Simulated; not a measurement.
This script drives the program through its Python package.

`rbio3.py`:
```python
"""Forces and pressure of RbIO3 against finite differences of the energy with displaced atoms."""

from dataclasses import dataclass

import dft as az
import numpy as np


@dataclass(frozen=True)
class Options:
    dispersion: str = "d3bjatm"
    filling: str = "fixed"
    ecut: int = 540
    mesh: tuple[int, ...] = (3, 3, 3)
    tolerance: float = 1e-09


opts = Options()

VECTORS = np.array([
    [3.18831, 1.89471, 2.59195],
    [-3.21403, 1.87954, 2.63388],
    [-0.026, -3.72789, 2.58038],
])
SITES = [
    ("Rb", [0.51596, 0.51453, 0.51891]),
    ("I", [0.00396, 0.00993, 0.99921]),
    ("O", [0.02964, 0.60155, 0.03392]),
    ("O", [0.04365, 0.03753, 0.59845]),
    ("O", [0.60212, 0.032, 0.03875]),
]


def on_lattice(cell):
    crystal = az.Crystal(lattice=az.Lattice.of(cell))
    for symbol, position in SITES:
        crystal = crystal.atom(symbol, position)
    return crystal

def solve(crystal):
    return (
        crystal.calculation()
        .functional(az.Functional.PBESOL, dispersion=opts.dispersion)
        .occupations(opts.filling)
        .mixing("msr1", preconditioner="kerker")
        .basis(opts.ecut, xc_grid=2)
        .kpoints(*opts.mesh)
        .scf(tolerance=opts.tolerance)
        .forces()
        .stress()
        .run(threads=1)
    ).report


centre = solve(on_lattice(VECTORS))
start = on_lattice(VECTORS)
# move one atom both ways along a Cartesian axis
print(f"force on atom 0 along y: analytic {centre['forces_ev_ang'][0][1]:.4f} eV/A")
for h in (0.005, 0.02):
    shift = np.eye(3)[1] * h @ np.linalg.inv(VECTORS)
    plus, minus = (solve(start.move(0, to=np.array(SITES[0][1]) + sign * shift))["lagrangian_ev"] for sign in (1, -1))
    print(f"  step {h} A: numerical {-(plus - minus) / (2 * h):.4f} eV/A")
# P = -dF/dV; the difference feels the change of the plane-wave count with the cell
volume = abs(np.linalg.det(VECTORS))
larger, smaller = (solve(on_lattice(VECTORS * (1 + sign * 0.005) ** (1 / 3)))["lagrangian_ev"] for sign in (1, -1))
numerical = -(larger - smaller) / (0.01 * volume) * 160.21766
print(f"pressure: analytic {np.trace(centre['stress_gpa']) / 3:.3f}, numerical {numerical:.3f} GPa")
```

It is started by `python rbio3.py`. How long does it take on 1 thread of AMD EPYC 7R43 64-Core Processor (Zen 3), on a shared host, and how much memory does it need?

It took about 36 s, with a peak of 0.44 GiB, for 7 runs of the engine.

```console
$ python rbio3.py
DeckWarning: output.stress: scf.convergence.dr2_threshold = 1e-9 eV is looser than the 5e-10 eV advised for a printed stress (1e-10 eV for each atom of the cell: 5). What an SCF threshold leaves in a stress goes as its square root, and in the free energy as the threshold itself, and one threshold admits the most on a [...]
force on atom 0 along y: analytic 0.0451 eV/A
  step 0.005 A: numerical 0.0451 eV/A
  step 0.02 A: numerical 0.0451 eV/A
pressure: analytic -3.692, numerical -3.691 GPa
```
(Warnings from the package without file and line, shortened.)

What to keep in mind:
- These settings explore the input space; cutoff and mesh may be short of convergence.
- The k-point mesh is coarse, and energy and stress weren't tested for convergence.
- Pressure is positive in compression.
- The cell is a database structure, distorted on purpose.
- The central difference errs as the square of the step, so the shorter step is the fairer test; what remains comes from the finite grid and the SCF threshold.
